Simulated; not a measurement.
Te2Mo:

```
CELL_PARAMETERS angstrom
6.34645 0.00000 0.00000
0.00000 3.49422 0.00000
-0.54903 0.00000 14.85616
ATOMIC_POSITIONS crystal
Te 0.06309 0.50000 0.40139
Te 0.93626 0.00000 0.59892
Te 0.56720 0.00000 0.36206
Te 0.43254 0.50000 0.63827
Te 0.09105 0.00000 0.13792
Te 0.90945 0.50000 0.86175
Te 0.58109 0.50000 0.09855
Te 0.41935 0.00000 0.90115
Mo 0.31969 0.00000 0.50683
Mo 0.67978 0.50000 0.49352
Mo 0.18149 0.50000 0.00653
Mo 0.81900 0.00000 0.99309
```

The cell is a database's computed one.

```yaml
Program: an electronic-structure code
Task: relaxation of cell and atoms
Functional: RPBE
Potentials_or_basis: built-in PAW
Cutoff: "420 eV (not typed: the program's choice for these potentials)"
k_mesh: 4 × 8 × 2
Occupations: fermi-dirac, width 0.05 eV
Spin: no spin polarisation
```

At the start: volume 27.45 Å³/atom.

Where does the relaxation end?

It ends after 14 steps and the volume is 34.98 Å³/atom (+27.4 %); space group P2_1/m (No. 11, to 0.05 Å).

Step by step:
| step | energy change (eV) | largest force (eV/Å) | volume (Å³) |
| --- | --- | --- | --- |
| 1 | 0.0000 | 0.3186 | 329.45 |
| 2 | -0.1154 | 0.0910 | 343.18 |
| 3 | -0.1678 | 0.0773 | 351.00 |
| 4 | -0.2261 | 0.0448 | 362.87 |
| 5 | -0.2653 | 0.0183 | 379.97 |
| 6 | -0.2659 | 0.0049 | 383.80 |
| 7 | -0.2661 | 0.0007 | 383.05 |
| 8 | -0.2938 | 0.0012 | 383.05 |
| 9 | -0.3078 | 0.0141 | 391.48 |
| 10 | -0.3183 | 0.1119 | 407.90 |
| 11 | -0.3243 | 0.0096 | 414.78 |
| 12 | -0.3237 | 0.0314 | 420.80 |
| 13 | -0.3242 | 0.0014 | 419.73 |
| 14 | -0.3311 | 0.0014 | 419.73 |

Final structure:
```
Te Mo
1.0
     6.42834    0.00000    0.02047
     0.00000    3.49937    0.00000
    -0.50818    0.00000   18.65714
Te Mo
8 4
Cartesian
  0.2008 1.7497 7.8512
  5.7164 0.0000 10.8277
  3.4752 0.0000 7.2729
  2.4420 1.7497 11.4061
  0.5049 0.0000 2.0691
  5.4182 1.7497 16.6071
  3.6625 1.7497 1.4905
  2.2606 0.0000 17.1858
  1.7929 0.0000 9.4287
  4.1243 1.7497 9.2503
  1.1666 1.7497 0.0959
  4.7565 0.0000 18.5803
```

Caveat: the volume moved by over 15 %; the plane-wave basis is chosen anew once the cell has moved, so the energies of steps on either side of that aren't comparable; this functional lacks dispersion, which binds the layers, so the pressure and a relaxed spacing across them are unreliable, and here the layers came unbound; the PAW data sets come from PBE, with cores solved anew for the run's functional, which leaves a small shift of forces and pressure.

Run time: the RPBE cell relaxation behind this (12 atoms in its input) took 11 min (wall time) on 4 threads of Arm Neoverse V1, with a peak memory of 1.9 GiB. The command was `dft run input.yaml --threads 4 --pin off --max-ram 11264MiB --backend cpu --events-out ev --progress --plain --runs-dir out`. The host was shared with other jobs. The program was a development build.
